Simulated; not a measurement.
Write the native input for the program that does the following.

```yaml
Task: relaxation of cell and atoms
Functional: PBE
Potentials_or_basis: built-in PAW
Cutoff: "420 eV (not typed: the program's choice for these potentials)"
k_mesh: 8 × 8 × 6
Occupations: fermi-dirac, width 0.05 eV
Spin: no spin polarisation
```

The system is ZrH.

```
Zr H
1.0
     3.24279    0.00000    0.00000
     0.00000    3.24279    0.00000
     0.00000    0.00000    4.94800
Zr H
2 2
Direct
  0.50000 0.00000 0.50000
  0.00000 0.50000 0.00000
  0.00000 0.00000 0.25000
  0.00000 0.00000 0.75000
```

The input as run:

input.yaml

```yaml
crystal:
  lattice:
    - [3.2427916985, 0.0, 0.0]
    - [0.0, 3.2427916985, 0.0]
    - [0.0, 0.0, 4.948]
  atoms:
    - { symbol: Zr, position: [0.5, 0.0, 0.5] }
    - { symbol: Zr, position: [0.0, 0.5, 0.0] }
    - { symbol: H, position: [0.0, 0.0, 0.25] }
    - { symbol: H, position: [0.0, 0.0, 0.75] }
hamiltonian:
  xc: pbe
  pseudopotentials: { kind: paw }
kpoints:
  mp_grid: { grid: [8, 8, 6] }
scf:
  occupations: { method: fermi_dirac, width: 0.05 }
output:
  forces: true
  stress: true
  eigenvalues: true
relax:
  f_tol: 0.01
  max_steps: 40
  cell: { stress_tol: 0.05 }
```

Potentials or basis: built-in PAW.

Command:

```console
$ dft run input.yaml --threads 2 --pin off --max-ram 5632MiB --backend cpu --events-out ev --progress --plain --runs-dir out
```

Results of the run:

The relaxed volume is 13.09 Å³/atom and the relaxed cell is a = 3.225 Å, b = 3.225 Å, c = 5.035 Å, α = 90.00°, β = 90.00°, γ = 90.00°. The space group after relaxing (to 0.05 Å) is P4_2/mmc (No. 131), the energy gained by relaxing is 1.2 meV/atom and the ionic steps are 4. The pressure after relaxing is 0.0 GPa and the band gap on the k mesh is none (metal or under the smearing width).

Caveat: the plane-wave basis is chosen anew once the cell has moved, so the energies of steps on either side of that aren't comparable.

Run time: 8.2 s on 2 threads of Arm Neoverse V1, with other jobs on the host, peak memory 0.36 GiB.
